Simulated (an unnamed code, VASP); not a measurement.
# Ga31NiP32 (Ni on the Ga site in GaP): VASP beside the unnamed code

Wanted: the spread between two codes on one cell, functional and k mesh. Of the first pair: The structure shown is the start of the unnamed-code relaxation below; VASP solves that cell, so the two are compared at the walk's first step.

Program: the unnamed code. Level of theory: plane waves, with VASP 6.6.1 beside it; PBE. Results are calculated unless marked as measured.

**1. The starting structure**

The cell holds 64 atoms: 31 Ga, 32 P and 1 Ni. Cell: a = 11.010 Å, b = 11.010 Å, c = 11.010 Å, α = 90.0°, β = 90.0°, γ = 90.0°. It derives from GaP (GaP (F-43m)). Nearest the centre at fractional (0.500, 0.500, 0.500): Ni64 at 0.05 Å, P39 at 2.42 Å, P49 at 2.42 Å, P42 at 2.43 Å, P60 at 2.43 Å, Ga29 at 3.84 Å, Ga27 at 3.85 Å, Ga11 at 3.85 Å. The cell carries charge −2.

**2. The unnamed code: relaxation, PBE**

The unnamed code runs on its default PAW (the set named soft_2) files.

The two programs are compared at the cell with which this relaxation starts, whose forces are those of its first step.

Contents of input.yaml:

```yaml
relax:
  f_tol: 0.02
  max_steps: 80
  random_displacement: { amplitude: 0.05, seed: 823 }
crystal:
  lattice:
    - [11.01025697, 0.0, 0.0]
    - [0.0, 0.0, -11.01025697]
    - [0.0, 11.01025697, 0.0]
  atoms:
    - { symbol: Ga, position: [0.0, 0.0, 0.0] }
    - { symbol: Ga, position: [0.0, 0.25, 0.25] }
    - { symbol: Ga, position: [0.25, 0.0, 0.25] }
    - { symbol: Ga, position: [0.25, 0.25, 0.0] }
    - { symbol: P, position: [0.125, 0.125, 0.125] }
    - { symbol: P, position: [0.125, 0.375, 0.375] }
    - { symbol: P, position: [0.375, 0.125, 0.375] }
    - { symbol: P, position: [0.375, 0.375, 0.125] }
    - { symbol: Ga, position: [0.0, 0.0, 0.5] }
    - { symbol: Ga, position: [0.0, 0.25, 0.75] }
    - { symbol: Ga, position: [0.25, 0.0, 0.75] }
    - { symbol: Ga, position: [0.25, 0.25, 0.5] }
    - { symbol: P, position: [0.125, 0.125, 0.625] }
    - { symbol: P, position: [0.125, 0.375, 0.875] }
    - { symbol: P, position: [0.375, 0.125, 0.875] }
    - { symbol: P, position: [0.375, 0.375, 0.625] }
    - { symbol: Ga, position: [0.0, 0.5, 0.0] }
    - { symbol: Ga, position: [0.0, 0.75, 0.25] }
    - { symbol: Ga, position: [0.25, 0.5, 0.25] }
    - { symbol: Ga, position: [0.25, 0.75, 0.0] }
    - { symbol: P, position: [0.125, 0.625, 0.125] }
    - { symbol: P, position: [0.125, 0.875, 0.375] }
    - { symbol: P, position: [0.375, 0.625, 0.375] }
    - { symbol: P, position: [0.375, 0.875, 0.125] }
    - { symbol: Ga, position: [0.0, 0.5, 0.5] }
    - { symbol: Ga, position: [0.0, 0.75, 0.75] }
    - { symbol: Ga, position: [0.25, 0.5, 0.75] }
    - { symbol: Ga, position: [0.25, 0.75, 0.5] }
    - { symbol: P, position: [0.125, 0.625, 0.625] }
    - { symbol: P, position: [0.125, 0.875, 0.875] }
    - { symbol: P, position: [0.375, 0.625, 0.875] }
    - { symbol: P, position: [0.375, 0.875, 0.625] }
    - { symbol: Ga, position: [0.5, 0.0, 0.0] }
    - { symbol: Ga, position: [0.5, 0.25, 0.25] }
    - { symbol: Ga, position: [0.75, 0.0, 0.25] }
    - { symbol: Ga, position: [0.75, 0.25, 0.0] }
    - { symbol: P, position: [0.625, 0.125, 0.125] }
    - { symbol: P, position: [0.625, 0.375, 0.375] }
    - { symbol: P, position: [0.875, 0.125, 0.375] }
    - { symbol: P, position: [0.875, 0.375, 0.125] }
    - { symbol: Ga, position: [0.5, 0.0, 0.5] }
    - { symbol: Ga, position: [0.5, 0.25, 0.75] }
    - { symbol: Ga, position: [0.75, 0.0, 0.75] }
    - { symbol: Ga, position: [0.75, 0.25, 0.5] }
    - { symbol: P, position: [0.625, 0.125, 0.625] }
    - { symbol: P, position: [0.625, 0.375, 0.875] }
    - { symbol: P, position: [0.875, 0.125, 0.875] }
    - { symbol: P, position: [0.875, 0.375, 0.625] }
    - { symbol: Ga, position: [0.5, 0.5, 0.0] }
    - { symbol: Ga, position: [0.5, 0.75, 0.25] }
    - { symbol: Ga, position: [0.75, 0.5, 0.25] }
    - { symbol: Ga, position: [0.75, 0.75, 0.0] }
    - { symbol: P, position: [0.625, 0.625, 0.125] }
    - { symbol: P, position: [0.625, 0.875, 0.375] }
    - { symbol: P, position: [0.875, 0.625, 0.375] }
    - { symbol: P, position: [0.875, 0.875, 0.125] }
    - { symbol: Ni, position: [0.5, 0.5, 0.5], spin: 1.0 }
    - { symbol: Ga, position: [0.5, 0.75, 0.75] }
    - { symbol: Ga, position: [0.75, 0.5, 0.75] }
    - { symbol: Ga, position: [0.75, 0.75, 0.5] }
    - { symbol: P, position: [0.625, 0.625, 0.625] }
    - { symbol: P, position: [0.625, 0.875, 0.875] }
    - { symbol: P, position: [0.875, 0.625, 0.875] }
    - { symbol: P, position: [0.875, 0.875, 0.625] }
  host:
    repeats: [2, 2, 2]
    atoms:
      - { symbol: Ga, position: [0.0, 0.0, 0.0] }
      - { symbol: Ga, position: [0.0, 0.5, 0.5] }
      # ... 6 more atoms of the perfect host
total_charge: -2
basis:
  ecutwfc: 420
  xc_grid: 2
hamiltonian:
  xc: pbe
kpoints:
  mp_grid: { grid: [2, 2, 2], shift: [0.5, 0.5, 0.5] }
magnetization:
  spin_polarized: true
  initial_magnetization: 1
  spin_locking: { lock_magnetization: hard }
scf:
  occupations: { method: fermi_dirac, width: 0.01 }
  max_iter: 120
output:
  forces: true
  charged_corrections:
    epsilon: 10.62
    static_epsilon: 12.85
    defect_position: [0.5, 0.5, 0.5]
checkpoint:
  write: "../relax2.run"
  compress: false
  write_wavefunctions: true
  write_every: 100000
```

The run is started by

```bash
$ dft run input.yaml --threads 32 --pin off --max-ram 131891MiB --backend cuda --events-out ev --progress --plain --runs-dir out
```

Numbers of over 12 decimals in the logs are rounded to 6 here.

The program printed:

```text
Engine: dft, aarch64-unknown-linux-gnu
Pseudopotentials: kind: paw
Pseudopotential: Ga, paw, valence charge 13, recommended cutoff 420 eV (normal), Ga.paw
Pseudopotential: P, paw, valence charge 5, recommended cutoff 420 eV (normal), P.paw
Pseudopotential: Ni, paw, valence charge 18, recommended cutoff 420 eV (normal), Ni.paw
Functional definition: PBE
  parameter kappa = 0.804
  parameter beta = 0.066725
  exchange = pbe_x(kappa = kappa, mu = beta*pi^2/3)
  correlation = pbe_c(beta = beta)
[...]
Crystal: 64 atoms, lattice volume = 1334.727 Å³
Basis set: ecut = 420 eV, 26001 PW (Γ), exchange–correlation on 150×150×150 points (8 copies of the dense FFT grid, shifted against one another)
Bands: 356, of which v1, the nominal top of the filled ones, is band 292 counted from 1 (291 counted from 0)
Symmetry: 1 space group operations
k-points: 4 of 8 (time reversal used)
Non-local potential: Ga, projectors of the file, l = 0: 2, l = 1: 2, l = 2: 3, l = 3: 1
Non-local potential: P, projectors of the file, l = 0: 2, l = 1: 2, l = 2: 2
Non-local potential: Ni, projectors of the file, l = 0: 3, l = 1: 2, l = 2: 3, l = 3: 1
PAW form: soft (Blöchl's): semilocal exchange-correlation on the pseudo side does not see the compensation charge
PAW one-centre angular grid: Ga, 590 points (default); XC on 64 Gauss nodes
PAW one-centre angular grid: P, 110 points (default); XC on 64 Gauss nodes
PAW one-centre angular grid: Ni, 590 points (default); XC on 64 Gauss nodes
Initial density: superposition of atomic densities (chi_scale 0.1, normalization cell)
Starting moments: Σ|m| = 1 μB on 1 of 64 sites
Initial wavefunctions: pseudopotential atomic-orbital guess
[...]
Functional: x = pbe(κ = 0.804, μ = 0.219515), c = pbe(β = 0.066725)
SCF iter   1: F=—  HF=-147313.576365 eV  |Δ(HF+E_count)|=         —  Δρ=2.28e-2 (↑2.26e-2 ↓2.28e-2)  dr2=3.72e1  dr2_m=3.67e-2  M=1.000 μB ∫|m|=1.162 μB  Hψ=11560
preconditioner: auto → Kerker (q_TF=auto, 2.376 Å⁻¹)  [metal: Δε(μ)=0.001 eV  Ē_g=12.716 eV  σ=0.010 eV  W_gap=0.03  n_scr=304 (ndim 8)  ℏωp=24.4 eV  f_vac=0.000  D(μ)=48.62/eV (n_scr^D=388)]
spin=Collinear: Kerker preconditioning applied to the charge; magnetization (m = ρ↑ − ρ↓) channel mixes plain (no charge-response kernel on spin).
SCF iter   2: F=—  HF=-147308.449356 eV  |Δ(HF+E_count)|=    5.13e0  Δρ=1.71e-2 (↑1.69e-2 ↓1.71e-2)  dr2=1.99e1  dr2_m=2.09e-2  M=1.000 μB ∫|m|=1.133 μB  Hψ=5594
[...]
SCF iter  22: F=-147305.072001 eV  HF=-147305.072003 eV  |Δ(HF+E_count)|=   1.34e-6  Δρ=1.02e-5 (↑4.05e-6 ↓1.02e-5)  dr2=2.16e-6  dr2_m=1.80e-7  M=1.000 μB ∫|m|=1.139 μB  Hψ=10394
SCF 1 converged in 22 iterations: F = -147305.072001 eV  dr2 = 2.16e-6
  greatest PAW one-centre occupation: 1.001 electrons in one spin orbital (limit 2), on the Ni atom at site 56 (counted from 0), in its partial waves of l = 1
relax step   1: F+E_penalty+E_count = -147305.07200103 eV  Δ(F+E_penalty+E_count) = +0.000e0 eV  max|allowed force component| = 9.829e-1 eV/Å  Δτ_max = 0.0000 Å  (22 SCF iters, dr2 threshold 1.00e-5 eV, accepted)
[... from here on, the SCF cycles and remarks between the steps are left out ...]
relax step   2: F+E_penalty+E_count = -147306.38734278 eV  Δ(F+E_penalty+E_count) = -1.315e0 eV  max|allowed force component| = 4.159e-1 eV/Å  Δτ_max = 0.1556 Å  (10 SCF iters, dr2 threshold 6.04e-5 eV, accepted)
relax step   3: F+E_penalty+E_count = -147306.58153489 eV  Δ(F+E_penalty+E_count) = -1.942e-1 eV  max|allowed force component| = 9.837e-2 eV/Å  Δτ_max = 0.0877 Å  (12 SCF iters, dr2 threshold 1.08e-5 eV, accepted)
relax step   4: F+E_penalty+E_count = -147306.58857265 eV  Δ(F+E_penalty+E_count) = -7.038e-3 eV  max|allowed force component| = 1.758e-2 eV/Å  Δτ_max = 0.0186 Å  (10 SCF iters, dr2 threshold 6.05e-7 eV, accepted)
relax step   5: F+E_penalty+E_count = -147306.58857269 eV  Δ(F+E_penalty+E_count) = -3.519e-8 eV  max|allowed force component| = 1.757e-2 eV/Å  Δτ_max = 0.0000 Å  (5 SCF iters, accepted)
relax step   6: F+E_penalty+E_count = -147306.58916952 eV  Δ(F+E_penalty+E_count) = -5.968e-4 eV  max|allowed force component| = 9.108e-3 eV/Å  Δτ_max = 0.0053 Å  (11 SCF iters, accepted)
relax step   7: F+E_penalty+E_count = -147306.58926707 eV  Δ(F+E_penalty+E_count) = -9.756e-5 eV  max|allowed force component| = 4.406e-3 eV/Å  Δτ_max = 0.0033 Å  (9 SCF iters, accepted)
relax step   8: F+E_penalty+E_count = -147306.58929494 eV  Δ(F+E_penalty+E_count) = -2.787e-5 eV  max|allowed force component| = 2.455e-3 eV/Å  Δτ_max = 0.0023 Å  (7 SCF iters, accepted)
[...]
NSCF: frozen V_eff on 4 k-points
the band table was solved once a step of the walk had ended and its energy, with any forces and stress, was formed, with the checks that follow a solve (12561 applications of the Hamiltonian). They found nothing against the state; the energy, forces and stress were not computed again (output.eigenvalues in the input reference)
SCF converged after 7 iterations
Stability checked in part: among states of this total moment the steps that led to this state did not find it unstable. No probe was made; neither looks for a lower state of another moment (fixed_total_moment; see scf.lower_state_search)
Magnetization: 1.0000 μB (292.0000 up, 291.0000 down)
Absolute magnetization: 1.0835 μB (∫|ρ↑−ρ↓|, with the PAW one-centre terms)
Spin contamination: 0.0084 ħ² per cell (⟨S²⟩ above its minimum at these occupations)
Per-site moments (μB) at R_I (Å): [(0.000196055, 0.984532), (0.000107487, 0.984065), (3.6802592066923135e-5, 0.983996), (0.00010176, 0.984207), (0.00178646, 0.985139), (0.000921488, 0.984065), (0.000506924, 0.983996), (0.00104251, 0.984207), (0.000895446,
Free energy (F): -147306.589295 eV
Harris-Foulkes:  -147306.589295 eV  (|F-HF|=5.08e-8)
Internal energy: -147306.585502 eV  (E = F + TS)
E sigma→0 (E₀):  -147306.587398 eV
Entropy (-TS):   -0.003793 eV (-0.059 meV/atom)
Fermi energy:    7.505160 (↑ 7.845980, ↓ 7.505160) eV
--- Per-component energies (eV) ---
  E_band       = -2436.494468
  E_kinetic    = 6119.087392
  E_local      = -74451.066019  (includes V_loc(G=0)·N_el)
  E_nonlocal   = 14894.778011
  E_hartree    = 34195.063101
  E_xc         = -4203.286779
  E_vxc        = -3862.990556  (∫ρ·V_xc dr)
  E_paw        = -81510.954220  (= ΣΔE_a)
  E_vpaw       = -13526.446344  (= ΣTr[D̂ρ^β])
  E_aug_tail   = -0.002289  (compensation charges beyond the density's cutoff)
  E_ewald      = -42350.204698
  E_smearing   = -0.003793  (= −TS)
  E_closure    = -0.000000  (closes the sum)
  E_deformation_potential = -26.136367  (in the stress; not in F)
  Σ components = -147306.589295   (vs F -147306.589295, Δ=0.00e0)
--- Forces (eV/Å), atoms counted from 1 ---
  atom   1  Ga     0.00026952     0.00014299    -0.00009532
  atom   2  Ga     0.00020824     0.00058801    -0.00028765
  atom   3  Ga    -0.00034304    -0.00014451     0.00031109
  atom   4  Ga    -0.00037173     0.00009776    -0.00031584
  atom   5  P      0.00026197     0.00019749     0.00011305
  atom   6  P      0.00018491     0.00016977     0.00033900
  [... 58 more lines of this table ...]
  max |Σ_I F_I| component: 1.83e-5 eV/Å
--- Charged-cell corrections in eV (Makov–Payne, q = -2.000 e, ε = 12.850) ---
  F (periodic)     = -147306.589295  (uncorrected; the corrections below are reported, never added to it)
  E_corr1          = +0.577545  (monopole, q²α_M/2εL)
  F Makov-Payne    = -147306.011750  (F + E_corr1; no measured alignment; for a localised charge, not one spread in a band: unchecked)
  no potential alignment in this run, which stands beside a crystal: run the host's input off dft write-host-input, and read the two finished runs by dft place-levels (neither reads a slab, a wire or a sheet, whose cell leaves a vacuum)
--- Band table (eV; the first three rows and the last of 8) ---
  k-point 0 ↑: bands = ["-95.7435", "-56.3988", "-56.0810", "-55.9468", "-7.9906", "-7.9897", "-7.9889", "-7.9498", "-7.9417", "-7.9406", "-7.9386", "-7.9383", "-7.9375", "-7.9368", "-7.9330", "-7.931
  k-point 1 ↑: bands = ["-95.7435", "-56.3988", "-56.0810", "-55.9468", "-7.9906", "-7.9898", "-7.9889", "-7.9498", "-7.9412", "-7.9407", "-7.9386", "-7.9384", "-7.9377", "-7.9373", "-7.9325", "-7.931
  k-point 2 ↑: bands = ["-95.7435", "-56.3988", "-56.0810", "-55.9468", "-7.9906", "-7.9898", "-7.9890", "-7.9498", "-7.9417", "-7.9410", "-7.9389", "-7.9379", "-7.9373", "-7.9364", "-7.9330", "-7.932
  k-point 3 ↓: bands = ["-95.1232", "-55.6329", "-55.5160", "-55.4646", "-7.9904", "-7.9895", "-7.9888", "-7.9496", "-7.9414", "-7.9401", "-7.9383", "-7.9378", "-7.9370", "-7.9360", "-7.9326", "-7.931
--- Relaxed structure (8 steps of the walk, 8 accepted, 0 SCFs on fresh bases) ---
  F+E_penalty+E_count = -147306.58929494 eV   max|allowed force component| = 2.455e-3 eV/Å
  atoms:
    - { symbol: Ga, position: [-0.000516752, 0.000110166, -0.000138742] }
    - { symbol: Ga, position: [-0.000315232, 0.250868, 0.250358] }
    - { symbol: Ga, position: [0.250577, 0.000169309, 0.250812] }
    - { symbol: Ga, position: [0.249885, 0.250629, 0.000258143] }
    - { symbol: P, position: [0.124778, 0.124990, 0.125382] }
    - { symbol: P, position: [0.125743, 0.375131, 0.375317] }
  [... 58 more lines of this table ...]
```

Wall time 27 s (1 × NVIDIA GB200 with 32 threads of Arm Neoverse V2, shared host); peak memory 4.4 GiB.

**3. VASP: single point, PBE, start cell, pair 1**

The same cell, functional, mesh and smearing now go to VASP, with its own data sets.

Lines of VASP's logs that name or quote its potential files are left out.

Contents of INCAR:

```
SYSTEM = Ga31NiP32
PREC = Accurate
ENCUT = 520
EDIFF = 1E-06
NELM = 200
ISMEAR = -1
SIGMA = 0.01
LREAL = Auto
ALGO = Normal
GGA = PE
NELECT = 575
NBANDS = 333
ISPIN = 2
MAGMOM = 0 0 0 0 0 0 0 0 0 -0 0 0 0 0 0 0 0 0 -0 0 0 0 0 0 0 -0 -0 -0 0 0 -0 0 0 0 0 0 0 0.01 0.01 0.01 0.01 0.05 0.01 0 0 0 0 0.01 0.02 0.01 0 0 0 0 0 0 0 0 0 0.02 0.01 0.01 0 0.51
LASPH = .TRUE.
LMAXMIX = 4
LORBIT = 11
LWAVE = .FALSE.
LCHARG = .FALSE.
ISIF = 2
ISYM = 0
NUPDOWN = 1
GGA_COMPAT = .FALSE.
```

Contents of POSCAR:

```
Ga31NiP32
1.0
   11.0102569682      0.0000000000      0.0000000000
    0.0000000000      0.0000000000    -11.0102569682
    0.0000000000     11.0102569682      0.0000000000
Ga P Ni
31 32 1
Direct
    0.0040870981      0.0005449464      0.9980926876
    0.0010898928      0.2517652411      0.2540358511
    0.2464974258      0.9974569168      0.2514019435
    0.2466790746      0.2514019435      0.0028155564
    0.0002724732      0.9991825804      0.4955379348
    0.9992734048      0.2540358511      0.7520260448
    0.2526734851      0.9990009316      0.7464857563
    0.2494946310      0.2527643095      0.4964461788
    0.0000908244      0.4969911253      0.9966394971
    0.9973660924      0.7463041075      0.2506753483
    0.2519468899      0.4977177205      0.2534000803
    0.2524010119      0.7497554348      0.9961853751
    0.9974569168      0.4986259645      0.4964461788
    0.9983651608      0.7520260448      0.7463041075
    0.2477689674      0.4962645300      0.7512086252
    0.2455891818      0.7496646104      0.5008965745
    0.4989892621      0.9990009316      0.0043595713
    0.4980810181      0.2466790746      0.2524918363
    0.7535700596      0.9982743364      0.2522193631
    0.7463949319      0.2523101875      0.9986376340
    0.5026222382      0.0036329761      0.4992617353
    0.4981718425      0.2476781430      0.7465765807
    0.7495737860      0.9989101072      0.7543874792
    0.7466674051      0.2481322650      0.4975360717
    0.5040754286      0.4994433841      0.9980926876
    0.5008965745      0.7523893424      0.2537633779
    0.7490288395      0.5000791549      0.2543991487
    0.7485747175      0.7457591611      0.0009082440
    0.5000791549      0.7475756491      0.7461224587
    0.7475756491      0.5003516281      0.7538425328
    0.7473940003      0.7502095568      0.5037121310
    0.1225221177      0.1231578885      0.1217046981
    0.1222496445      0.3718350999      0.3733791148
    0.3756497248      0.1282440550      0.3718350999
    0.3748323052      0.3722892219      0.1286073526
    0.1246110789      0.1237936593      0.6206939602
    0.1293339478      0.3762854956      0.8756380553
    0.3790102276      0.1232487129      0.8763646505
    0.3711993291      0.3725616951      0.6249627070
    0.1260642693      0.6292314539      0.1263367425
    0.1291522990      0.8730949721      0.3746506564
    0.3711085047      0.6274149659      0.3745598320
    0.3771029152      0.8787260850      0.1234303617
    0.1273358110      0.6275057903      0.6219655018
    0.1215230493      0.8732766209      0.8726408500
    0.3709268559      0.6251443558      0.8770004213
    0.3771937396      0.8758197041      0.6210572578
    0.6291406295      0.1231578885      0.1247927277
    0.6256893022      0.3738332368      0.3706543827
    0.8766371237      0.1288798258      0.3767396176
    0.8740940405      0.3794643497      0.1247019033
    0.6251443558      0.1261550937      0.6294131027
    0.6208756090      0.3769212664      0.8753655821
    0.8710060108      0.1254284985      0.8771820701
    0.8710968352      0.3772845640      0.6253260046
    0.6210572578      0.6272333171      0.1248835521
    0.6218746774      0.8717326060      0.3747414808
    0.8736399185      0.6261434243      0.3708360315
    0.8784536117      0.8778178409      0.1242477813
    0.6287773319      0.6272333171      0.6263250731
    0.6220563262      0.8718234304      0.8762738261
    0.8717326060      0.6243269362      0.8780903141
    0.8721867280      0.8785444361      0.6243269362
    0.5007149257      0.5043479018      0.4990800865
```

Contents of KPOINTS:

```
Points of the shifted mesh
8
Reciprocal
 0.2500000000  0.2500000000  0.2500000000 1
 0.2500000000  0.2500000000  0.7500000000 1
 0.2500000000  0.7500000000  0.2500000000 1
 0.2500000000  0.7500000000  0.7500000000 1
 0.7500000000  0.2500000000  0.2500000000 1
 0.7500000000  0.2500000000  0.7500000000 1
 0.7500000000  0.7500000000  0.2500000000 1
 0.7500000000  0.7500000000  0.7500000000 1
```

PAW data sets: Ga_d, P and Ni (PBE family, release 64).

The run is started by

```bash
$ export OMP_NUM_THREADS=3
$ mpirun -np 1 vasp_std
```

The program printed:

```text
[banner, memory and clock lines left out]
running    1 mpi-ranks, on    1 nodes
[...]
Offloading initialized ...    1 GPUs detected
[...]
LDA part: xc-table for (Slater+PW92), standard interpolation
 POSCAR, INCAR and KPOINTS ok, starting setup
[...]
entering main loop
       N       E                     dE             d eps       ncg     rms          rms(c)
DAV:   1     0.797247238182E+04    0.79725E+04   -0.22253E+05 10776   0.254E+03
DAV:   2     0.173197006847E+04   -0.62405E+04   -0.60649E+04 10656   0.745E+02
DAV:   3    -0.498528127070E+02   -0.17818E+04   -0.16635E+04 12800   0.255E+02
DAV:   4    -0.271466366352E+03   -0.22161E+03   -0.21614E+03 12724   0.842E+01
DAV:   5    -0.291516562153E+03   -0.20050E+02   -0.19929E+02 16608   0.259E+01BRMIX: very serious problems
 the old and the new charge density differ
 old charge density:   573.00000 new  575.00002
    0.267E+01
DAV:   6    -0.288599435710E+03    0.29171E+01   -0.84446E+01 14448   0.283E+01    0.305E+01
DAV:   7    -0.281443284651E+03    0.71562E+01   -0.27353E+01 12891   0.268E+01    0.134E+01
DAV:   8    -0.288882362303E+03   -0.74391E+01   -0.26694E+01 14360   0.119E+01    0.534E+01
DAV:   9    -0.282022451980E+03    0.68599E+01   -0.11742E+01 13152   0.697E+00    0.564E+00
[...]
DAV:  39    -0.281927101105E+03    0.83639E-05   -0.12921E-05 11952   0.191E-02    0.253E-02
DAV:  40    -0.281927097871E+03    0.32335E-05   -0.24998E-05 10856   0.192E-02    0.766E-03
DAV:  41    -0.281927098505E+03   -0.63330E-06   -0.86295E-06  9616   0.817E-03
   1 F= -.28192710E+03 E0= -.28192427E+03  d E =-.565036E-02  mag=     1.0000
```

Parts of OUTCAR (step 3):

```text
  FREE ENERGIE OF THE ION-ELECTRON SYSTEM (eV)
  ---------------------------------------------------
  free  energy   TOTEN  =      -281.9270985048 eV

  energy  without entropy=     -281.9214481471  energy(sigma->0) =     -281.92427333

 magnetization (x)
# of ion       s       p       d       tot
------------------------------------------
    1       -0.000   0.000   0.000   0.000
    2       -0.000  -0.000   0.000  -0.000
    3       -0.000  -0.000   0.000  -0.000
    4       -0.000  -0.000   0.000  -0.000
    5       -0.000   0.001   0.000   0.001
    6       -0.000  -0.000   0.000  -0.000
    7       -0.000  -0.000   0.000  -0.000
    8       -0.001   0.000  -0.000  -0.000
    9       -0.000   0.001   0.000   0.001
   10       -0.000  -0.000   0.000  -0.000
   11       -0.001  -0.000   0.001  -0.000
   12       -0.000  -0.000   0.000  -0.000
   13       -0.000   0.000   0.000  -0.000
[...]
--------------------------------------------------
tot         -0.001   0.155   0.698   0.852

[... 1 further part left out ...]
```

The run ends at a pressure of 2.09 GPa, with forces up to 1.4 eV/Å.

(Part 1 of 2 ends here.)

[Lines on the potential files, build, host, timing and source positions are cut from VASP's logs without a mark.]

[Logs are printed without paths, hosts, clocks, repeated set-up lines and the standing remarks that a program may print on its own settings, such as how far it seeks lower states.]

[Hosts, paths, dates, database ids (printed as entryN), source tags and the programs' standing remarks are cut or masked in the printed files.]

[VASP runs that did not converge can be left out without a line of their own.]
